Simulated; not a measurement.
Al$_{2}$O$_{3}$ (R3m), work and stress of cleavage

Theory: DFT r2SCAN, scalar-relativistic, plane waves, PAW. Settings: plane waves to 500 eV, k-mesh 9×9×2 (Γ-centred), Gaussian smearing 0.05 eV. No spin polarisation. Energies are free energies at this smearing, counted from the undisturbed cell; pressure is positive in compression.

The undisturbed cell (relaxed at this level; this form isn't the usual structure):

```
Al O
1.0
    -1.50139   -2.60048    0.00000
     1.50139   -2.60048    0.00000
     0.00000    0.00000   17.34009
Al O
6 9
Direct
  0.00000 0.00000 0.55750
  0.33333 0.33333 0.89083
  0.66667 0.66667 0.22417
  0.00000 0.00000 0.05723
  0.33333 0.33333 0.39056
  0.66667 0.66667 0.72390
  0.00000 0.00000 0.72250
  0.33333 0.33333 0.05583
  0.66667 0.66667 0.38917
  0.00000 0.00000 0.16842
  0.33333 0.33333 0.50175
  0.66667 0.66667 0.83508
  0.00000 0.00000 0.94410
  0.33333 0.33333 0.27743
  0.66667 0.66667 0.61077
```

The cut lies on the cell's a–b face, a (0 0 -1) plane (indices in the standard cell, whose axes needn't be the Cartesian ones shown) of area 7.81 Å², between layers 1.94 Å apart. Vector c is lengthened by d along the normal with the atoms' Cartesian places fixed: one unrelaxed cut a cell. The traction is positive where the two halves pull on each other.

```csv
d (Å),energy (J/m²),traction (GPa)
-0.30,1.42,-120.5
-0.15,0.27,-40.8
0.00,0.00,0.0
0.25,0.43,28.9
0.50,1.28,37.1
0.75,2.22,37.7
1.00,3.14,35.0
1.50,4.67,25.8
2.00,5.69,15.4
3.00,6.60,5.1
4.50,7.00,1.4
6.00,7.15,0.7
```

Question: What are the work of separation and the cleavage stress, and do they fit the universal binding curve?

Answer: The energy levels off near W ≈ 7.15 J/m² (the traction is down to 0.7 GPa), the energy of the two unrelaxed faces, 3.58 J/m² each on average. The largest sampled traction is 37.7 GPa at d = 0.75 Å, and a parabola through it and its two neighbours peaks at σ_max ≈ 37.8 GPa, d ≈ 0.67 Å. The curve E = W[1 − (1 + d/ℓ)exp(−d/ℓ)] peaks in traction at d = ℓ with σ_max = W/(eℓ); with 1 J/m² per Å = 10 GPa this W and σ_max give ℓ = 0.70 Å. A parabola through that curve at the same three d peaks at 0.72 Å, against 0.67 Å here, a fair fit. The cut parts unlike faces (O and Al/O); in an ionic crystal that makes them polar, and the energy then depends on the thickness of the slab. The opened faces are metallic here, and spin polarisation, left out, could lower W. Real crystals break at far lower stress, because cracks concentrate it, and on the plane of lowest W, which needn't be this one.

The cut is rigid; relaxing the faces lowers these energies and usually the stresses.

The gap closes along the scan, which can put kinks into the curve.

Cost: 12 runs of about 7.8 core-minutes in all, on Intel Xeon Platinum 8259CL (Skylake/Cascade Lake) (shared hosts).